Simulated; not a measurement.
The same calculation of Cs2H6Pt, space group Fm-3m as a Python script and as an input file (Python API).

`cs2h6pt_deck.py`
```python
# -*- coding: utf-8 -*-
'''Cs2H6Pt from an input typed as a mapping.'''

from collections import Counter

import dft as az
import pandas as pd

config = {
    'crystal': {
        'lattice': [
            [0.0, 4.486175, 4.486175],
            [4.486175, 0.0, 4.486175],
            [4.486175, 4.486175, 0.0],
        ],
        'atoms': [
            {'symbol': 'Cs', 'position': [0.75, 0.75, 0.75]},
            {'symbol': 'Cs', 'position': [0.25, 0.25, 0.25]},
            {'symbol': 'H', 'position': [0.816862, 0.816862, 0.183138]},
            {'symbol': 'H', 'position': [0.183138, 0.816862, 0.183138]},
            {'symbol': 'H', 'position': [0.816862, 0.183138, 0.183138]},
            {'symbol': 'H', 'position': [0.183138, 0.183138, 0.816862]},
            {'symbol': 'H', 'position': [0.816862, 0.183138, 0.816862]},
            {'symbol': 'H', 'position': [0.183138, 0.816862, 0.816862]},
            {'symbol': 'Pt', 'position': [0.0, 0.0, 0.0]},
        ],
    },
    'kpoints': {'mp_grid': {'grid': [2, 2, 2], 'shift': [0.5, 0.5, 0.5]}},
    'hamiltonian': {'xc': 'pbesol'},
    'scf': {'occupations': {'method': 'cold', 'width': 0.1}},
    'basis': {'ecutwfc': 510},
    'output': {'forces': True, 'stress': True},
    'total_charge': -1,
}

res = az.Session.from_dict(config).plan().execute()
r = res.report

energy = r['free_energy_ev']
print('Cs2H6Pt: {:.6f} eV = {:.6f} Ry = {:.6f} Ha'.format(energy, energy / 13.605693, energy / 27.211386))
print('Fermi level {:.4f} eV, {} k-points, {} symmetry operations'.format(r['fermi_energy_ev'], r['n_kpoints'], r['n_symmetry_ops']))

# forces, one row an atom
table = pd.DataFrame(r['forces_ev_ang'], columns=['fx', 'fy', 'fz'])
table.insert(0, 'atom', [site['symbol'] for site in r['lattice']['sites']])
print(table.round(4).to_string())

told = Counter((n['data']['severity'], n['data']['kind']) for n in res.notices if n['event'] == 'notice')
for (severity, kind), count in sorted(told.items()):
    print(f'{severity:8s} {kind} x{count}')
```

```console
$ python cs2h6pt_deck.py
DeckWarning: crystal.symmetry: narrowed to the stabiliser of the k-point mesh — unitary ops 48 → 12; excluded 36 operations that carry a point of the 2×2×2 mesh (shift [0.5, 0.5, 0.5]) off the mesh [...]
Cs2H6Pt: -23647.135708 eV = -1738.032433 Ry = -869.016217 Ha
Fermi level 5.7849 eV, 2 k-points, 12 symmetry operations
  atom      fx      fy      fz
0   Cs  0.0334  0.0334  0.0334
1   Cs -0.0334 -0.0334 -0.0334
2    H  0.0239  0.0239 -0.4714
3    H -0.0239  0.4714 -0.0239
4    H  0.4714 -0.0239 -0.0239
5    H -0.0239 -0.0239  0.4714
6    H  0.0239 -0.4714  0.0239
7    H -0.4714  0.0239  0.0239
8   Pt  0.0000  0.0000 -0.0000
audit    band_cg_iterations x1
audit    loop_bands_changed x2
audit    preconditioner_resolved x1
```
(Warnings from the package without file and line, shortened, repeats left out.)

`input.yaml`:
```yaml
crystal:
  lattice:
    - [0.0, 4.486175, 4.486175]
    - [4.486175, 0.0, 4.486175]
    - [4.486175, 4.486175, 0.0]
  atoms:
    - { symbol: Cs, position: [0.75, 0.75, 0.75] }
    - { symbol: Cs, position: [0.25, 0.25, 0.25] }
    - { symbol: H, position: [0.816862, 0.816862, 0.183138] }
    - { symbol: H, position: [0.183138, 0.816862, 0.183138] }
    - { symbol: H, position: [0.816862, 0.183138, 0.183138] }
    - { symbol: H, position: [0.183138, 0.183138, 0.816862] }
    - { symbol: H, position: [0.816862, 0.183138, 0.816862] }
    - { symbol: H, position: [0.183138, 0.816862, 0.816862] }
    - { symbol: Pt, position: [0.0, 0.0, 0.0] }
kpoints:
  mp_grid:
    grid: [2, 2, 2]
    shift: [0.5, 0.5, 0.5]
hamiltonian:
  xc: pbesol
scf:
  occupations:
    method: cold
    width: 0.1
basis:
  ecutwfc: 510
output:
  forces: true
  stress: true
total_charge: -1
```

What to keep in mind:
- These settings explore the input space; cutoff and mesh may be short of convergence.
- For a metal this mesh is far too coarse, so the numbers only illustrate the procedure.
- An absolute Fermi energy rests on an arbitrary zero of the periodic potential and has no direct meaning.
- Spin-orbit coupling, which matters for elements this heavy, is left out.
- The structure comes from a database of computed cells and needn't be a stable or known phase.
- Hardware and time: 2.7 s on 1 thread of Arm Neoverse V2, with other jobs on the host, peak memory 0.52 GiB.

(A comment or docstring line of the script was reworded after the run, the code is as it ran; lines on the test bed's own set-up are left out of the output.)
